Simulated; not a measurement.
Space group P-6m2 (No. 187). a = 2.760 Å, b = 2.760 Å, c = 4.229 Å, α = 90.00°, β = 90.00°, γ = 120.00°
```tsv
atom	site	symmetry	x	y	z
Li	1b	-6m2	0.0000	0.0000	0.5000
Pt	1e	-6m2	0.6667	0.3333	0.0000
```

Equation of state of this LiPt structure (not necessarily the ground state), with shape and atoms relaxed at each volume where symmetry leaves them free. It has no gap at any of these volumes. The calculation used an electronic-structure code, DFT PBE, scalar-relativistic, plane waves, PAW.

Plane waves to 420 eV, a k mesh through Γ of 18×18×10 on the computed 2-atom cell and Gaussian smearing (0.10 eV); no spin polarisation.

```
V (Å³/atom) E − E(largest V) (meV/atom) P (GPa)
     12.275                        45.25    18.19
     12.693                         5.36    12.50
     13.111                       -20.76     7.66
     13.530                       -35.18     3.53
     13.948                       -39.66     0.01
     14.367                       -35.65    -2.98
     14.785                       -24.41    -5.54
     15.343                         0.00    -8.35
```

Question: Fit a third-order Birch–Murnaghan equation to E(V).

Answer: V0 = 13.95 Å³/atom, B0 = 108 GPa, B0' = 4.3.

Spin-orbit coupling is left out, which matters for the bands of heavy elements.

Wall time of the runs with 2 atoms in the input, where recorded: PBE fixed-volume relaxation (7 runs), 34 to 44 s each; PBE cell relaxation, 46 s. They ran on one thread of Arm Neoverse V1. The times give a sense of scale, and aren't a controlled comparison. The hosts were shared with other jobs. The program was a development build.
